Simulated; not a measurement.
The cell is a 4-atom cell of HgI started from a crystallographic database; cell and atoms were relaxed with r2SCAN+rVV10. Space group I4/mmm (No. 139), tetragonal; conventional cell a = 4.890 Å, c = 11.753 Å, 35.13 Å³ an atom. Hg has 1 Hg at 2.61 Å and 1 I at 2.77 Å; I has 1 Hg at 2.77 Å.

```cif
data_structure
_symmetry_space_group_name_H-M 'I4/mmm'
_symmetry_Int_Tables_number 139
_cell_length_a 4.8901
_cell_length_b 4.8901
_cell_length_c 11.7527
_cell_angle_alpha 90.000
_cell_angle_beta 90.000
_cell_angle_gamma 90.000
_cell_volume 281.04
loop_
_atom_site_label
_atom_site_type_symbol
_atom_site_symmetry_multiplicity
_atom_site_Wyckoff_symbol
_atom_site_fract_x
_atom_site_fract_y
_atom_site_fract_z
_atom_site_occupancy
Hg1 Hg 4 e 0.00000 0.00000 0.11115 1
I1 I 4 e 0.00000 0.00000 0.34669 1
```

3 runs of a PAW code on this cell differ in the functional (and in the settings that go with it). Levels are in eV from each run's valence top; v1 is the last filled band, c1 the first empty one.

Run A, mean stress -2.1 GPa (compression positive):
```
point     v4     v3     v2     v1    c1    c2
    Γ  -1.51  -1.51  -0.95  -0.95  2.91  4.89
    X  -2.29  -1.83  -1.60  -0.93  2.61  4.41
    P  -2.71  -1.20  -1.20  -0.62  1.35  4.78
    N  -0.92  -0.79  -0.71  -0.10  2.15  3.03
```

Run B, mean stress +1.9 GPa (compression positive):
```
point     v4     v3     v2     v1    c1    c2
    Γ  -1.52  -1.52  -0.96  -0.96  2.98  5.02
    X  -2.28  -1.78  -1.58  -0.95  2.70  4.54
    P  -2.68  -1.20  -1.20  -0.60  1.47  4.92
    N  -0.93  -0.77  -0.74  -0.09  2.25  3.21
```

Run C, mean stress +1.0 GPa (compression positive):
```
point     v4     v3     v2     v1    c1    c2
    Γ  -1.58  -1.58  -1.00  -1.00  3.26  5.45
    X  -2.36  -1.77  -1.62  -0.99  2.98  4.88
    P  -2.75  -1.25  -1.25  -0.59  1.78  5.27
    N  -0.95  -0.79  -0.78  -0.08  2.55  3.58
```

Question: Match the runs to LDA, PBE, r2SCAN.

Answer: A is LDA, B is PBE, C is r2SCAN. In order of the gap: LDA 1.26, PBE 1.40, r2SCAN 1.71 eV.

(Simulation; spin polarisation is off.)

Spin-orbit coupling is left out; in compounds of Pb, Bi, Tl or Hg it can lower a gap by up to about 1 eV, split its edges or invert the bands.

Run times: 5 timed runs behind this (inputs of 4 atoms) took 20 s to 3.2 min of wall time each (median 57 s), on 2 threads (processor not recorded). For example: LDA single point, 20 s; PBE band structure, 29 s; r2SCAN single point, 58 s; r2SCAN+rVV10 relaxation, 3.2 min. Launch command: `dft run input.yaml --threads 2 --pin off --max-ram 2211MiB --backend cpu --events-out ev --progress --plain --runs-dir out`. This isn't a like-for-like benchmark. The program was a development build.
